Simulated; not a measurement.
A run of the program is set up as follows.

Contents of input.yaml:

```yaml
crystal:
  lattice:
    - [3.824, 0.0, 0.0]
    - [0.0, 3.824, 0.0]
    - [0.0, 0.0, 3.824]
  atoms:
    - { symbol: Gd, position: [0.0, 0.0, 0.0], spin: 10.5 }
    - { symbol: Mg, position: [0.5, 0.5, 0.5] }
hamiltonian:
  xc: pbe
  pseudopotentials: { kind: paw }
magnetization:
  spin_polarized: true
  initial_magnetization: 10.5
  spin_locking: { lock_magnetization: hard }
kpoints:
  mp_grid: { grid: [6, 6, 6] }
scf:
  occupations: { method: fermi_dirac, width: 0.05 }
  lower_state_search: "off"
output:
  forces: true
  stress: true
  eigenvalues: true
```

Potentials or basis: built-in PAW.

Command:

```sh
$ dft run input.yaml --threads 2 --pin off --max-ram 5632MiB --backend cpu --events-out ev --progress --plain --runs-dir out
```

Task: Predict the pressure.

Result: 4.3 GPa.

Caveat: spin-orbit coupling is left out, which moves the levels of the heavy elements; the total moment is fixed, so each spin has its own Fermi level; without U or exact exchange the f levels are misplaced, which can shift volumes; the thresholds are loose for stress. The state reached can hang on the start; a lower one may exist.

Time and hardware: the PBE single point behind this (2 atoms in its input) took 3.6 s (wall time) on 2 threads of Arm Neoverse N1, with a peak memory of 0.32 GiB. The host was shared, so the time is rough. The program was a development build.
